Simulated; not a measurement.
A plane-wave DFT run (scalar-relativistic PAW potentials unless the input names others): input and command.

```yaml
crystal:
  lattice:
    - [3.6210708618, 0.0, 0.0]
    - [0.0, 3.6210708618, 0.0]
    - [0.0, 0.0, 5.2824585185]
  atoms:
    - { symbol: Zr, position: [0.0, 0.0, 0.0] }
    - { symbol: Zr, position: [0.5, 0.5, 0.5] }
    - { symbol: O, position: [0.0, 0.5, 0.1990920094] }
    - { symbol: O, position: [0.0, 0.5, 0.6927881265] }
    - { symbol: O, position: [0.5, 0.0, 0.3072118735] }
    - { symbol: O, position: [0.5, 0.0, 0.8072118735] }
basis:
  ecutwfc: 420
kpoints:
  mp_grid: { grid: [6, 6, 4] }
hamiltonian:
  xc: pbe
scf:
  occupations: { method: gaussian, width: 0.05 }
  convergence: { dr2_threshold: 1.0e-11 }
  algorithm: density_mixing
output:
  forces: true
  eigenvalues: true
  stress: true
```

```bash
dft run input.yaml --threads 1 --pin off --max-ram 2560MiB --backend cpu --events-out ev --progress --plain --runs-dir out
```

Abridged log:
```
Basis set: ecut = 420 eV, 1345 PW (Γ), exchange–correlation on 50×50×72 points (8 copies of the dense FFT grid, shifted against one another)
Bands: 30, of which v1, the nominal top of the filled ones, is band 24 counted from 1 (23 counted from 0)
Symmetry: 4 space group operations
k-points: 48 of 144 (time reversal used)
SCF iter   1: F=—  HF=-10647.840328 eV  |F-HF|=—  |Δ(HF+E_count)|=         —  Δρ=3.11e-3  dr2=1.55e-3  ethr=1.77e-3  ⟨swp⟩=4.8  Hψ=5895  notcnv=0
SCF iter   2: F=—  HF=-10647.840216 eV  |F-HF|=—  |Δ(HF+E_count)|=   1.12e-4  Δρ=1.60e-3  dr2=4.27e-4  ethr=3.24e-6  ⟨swp⟩=2.4  Hψ=2739  notcnv=0
SCF iter   3: F=—  HF=-10647.840493 eV  |F-HF|=—  |Δ(HF+E_count)|=   2.77e-4  Δρ=3.85e-4  dr2=7.24e-5  ethr=8.90e-7  ⟨swp⟩=2.0  Hψ=2106  notcnv=0
automatic band count: iteration 3 solves 28 bands in place of 30: the levels show a gap, and the empty bands left out lie too high to hold charge; the band table lists the bands solved (type scf.n_extra_bands for more)
SCF iter   4: F=—  HF=-10647.840360 eV  |F-HF|=—  |Δ(HF+E_count)|=   1.33e-4  Δρ=9.44e-5  dr2=3.97e-6  ethr=1.51e-7  ⟨swp⟩=2.0  Hψ=2096  notcnv=0
SCF iter   5: F=—  HF=-10647.840362 eV  |F-HF|=—  |Δ(HF+E_count)|=   1.27e-6  Δρ=2.78e-5  dr2=4.40e-7  ethr=8.27e-9  ⟨swp⟩=2.0  Hψ=1960  notcnv=0
SCF iter   6: F=—  HF=-10647.840362 eV  |F-HF|=—  |Δ(HF+E_count)|=   1.90e-7  Δρ=1.81e-5  dr2=1.69e-7  ethr=9.16e-10  ⟨swp⟩=2.0  Hψ=2106  notcnv=0
SCF iter   7: F=—  HF=-10647.840362 eV  |F-HF|=—  |Δ(HF+E_count)|=   5.75e-9  Δρ=5.65e-6  dr2=1.86e-8  ethr=3.52e-10  ⟨swp⟩=2.0  Hψ=1966  notcnv=0
SCF iter   8: F=—  HF=-10647.840362 eV  |F-HF|=—  |Δ(HF+E_count)|=   2.08e-8  Δρ=1.79e-6  dr2=2.23e-9  ethr=3.87e-11  ⟨swp⟩=2.0  Hψ=1921  notcnv=0
SCF iter   9: F=—  HF=-10647.840362 eV  |F-HF|=—  |Δ(HF+E_count)|=   1.49e-9  Δρ=1.17e-6  dr2=7.13e-10  ethr=4.65e-12  ⟨swp⟩=2.0  Hψ=2112  notcnv=0
SCF iter  10: F=—  HF=-10647.840362 eV  |F-HF|=—  |Δ(HF+E_count)|=    0.00e0  Δρ=1.99e-7  dr2=1.50e-11  ethr=1.49e-12  ⟨swp⟩=2.0  Hψ=1938  notcnv=0
SCF iter  11: F=-10647.840362 eV  HF=-10647.840362 eV  |F-HF|=3.64e-12  |Δ(HF+E_count)|=  2.91e-11  Δρ=3.91e-8  dr2=7.36e-13  ethr=1.00e-12  ⟨swp⟩=5.2  Hψ=5677  notcnv=0
SCF 1 converged in 11 iterations: F = -10647.840362 eV  dr2 = 7.36e-13
SCF converged after 11 iterations
Free energy (F): -10647.840362 eV
Harris-Foulkes:  -10647.840362 eV  (|F-HF|=3.64e-12)
Internal energy: -10647.840362 eV  (E = F + TS)
E sigma→0 (E₀):  -10647.840362 eV
Fermi energy:    12.755501 eV
--- Forces (eV/Å), atoms counted from 1 ---
  atom   1  Zr     0.00000000     0.00000000     0.19960338
  atom   2  Zr     0.00000000     0.00000000    -0.05371778
  atom   3  O      0.00000000     0.00000000    -0.40981743
  atom   4  O      0.00000000     0.00000000     0.25189835
  atom   5  O      0.00000000     0.00000000    -0.03341977
  atom   6  O      0.00000000     0.00000000     0.04545405
--- Stress (GPa, compression-positive) ---
        0.213524       0.000000       0.000000
        0.000000      -0.748627       0.000000
        0.000000       0.000000      -0.619477
  P = ⅓ Tr σ = -0.3849 GPa (-3.849 kbar)
```

Apart from outputs and empty bands, the input differs from a reference run on usual settings in scf.convergence.dr2_threshold: not typed → 1e-11; scf.algorithm: not typed → "density_mixing". The reference, at the same geometry (not necessarily relaxed), gave pressure -0.38 GPa, largest force 0.410 eV/Å, gap on the mesh 4.02 eV. This run converged in 11 SCF iterations (reference: 7) with an energy at zero smearing within 0.01 meV/atom of the reference's, pressure -0.38 GPa, largest force 0.410 eV/Å, gap on the mesh 4.02 eV.

It took 11 s on 1 thread of Arm Neoverse V1, with other jobs on the host, peak memory 0.33 GiB.